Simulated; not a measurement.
GeAs:

```
As Ge
1.0
    -1.86660    1.86660    3.02904
     1.86660   -1.86660    3.02904
     1.86660    1.86660   -3.02904
As Ge
1 1
Cartesian
  0.0000 0.0000 2.5198
  0.0000 0.0000 6.0463
```

Measurements of this composition are mostly on another form, of space group No. 12.

```yaml
Program: an electronic-structure code
Task: single point
Functional: PBE
Potentials_or_basis: all-electron LAPW, scalar-relativistic
Cutoff: 287 eV (chosen from the basis error)
Basis_error_allowed: 0.001 eV/atom
k_mesh: 10 × 10 × 10
Occupations: fermi-dirac, width 0.05 eV
Spin: no spin polarisation
```

On this cell: pressure -0.1 GPa; largest force 0.019 eV/Å; band gap on the k mesh none (metal or under the smearing width).

The same run follows on a disturbed copy (atoms moved at random, drawn with an rms of 0.05 Å):

```
As Ge
1.0
    -1.86660    1.86660    3.02904
     1.86660   -1.86660    3.02904
     1.86660    1.86660   -3.02904
As Ge
1 1
Direct
  0.43549 0.40775 0.00484
  0.01578 0.00211 0.02095
```

Problem. What changes?

Solution. The energy (extrapolated to zero smearing) moves by +2.9 meV/atom; pressure -0.2 GPa; largest force 0.207 eV/Å; band gap on the k mesh none (metal or under the smearing width).

Forces on the atoms (eV/Å):
```
As   0.163  0.011 -0.127
Ge  -0.163 -0.011  0.127
```

Stress tensor (GPa, compression positive):
```
 0.29  0.04  0.47
 0.04  0.24  0.03
 0.47  0.03 -1.05
```

Time and hardware: of two timed runs behind this (PBE single point; inputs of 2 atoms), the shorter took 28 s of wall time and the longer 2.7 min, on one thread of Intel Xeon 6975P-C (Granite Rapids). Launch command: `dft run input.yaml --threads 1 --pin off --max-ram 2560MiB --backend cpu --events-out ev --progress --plain --runs-dir out`. The hosts were shared, and the program was a development build.
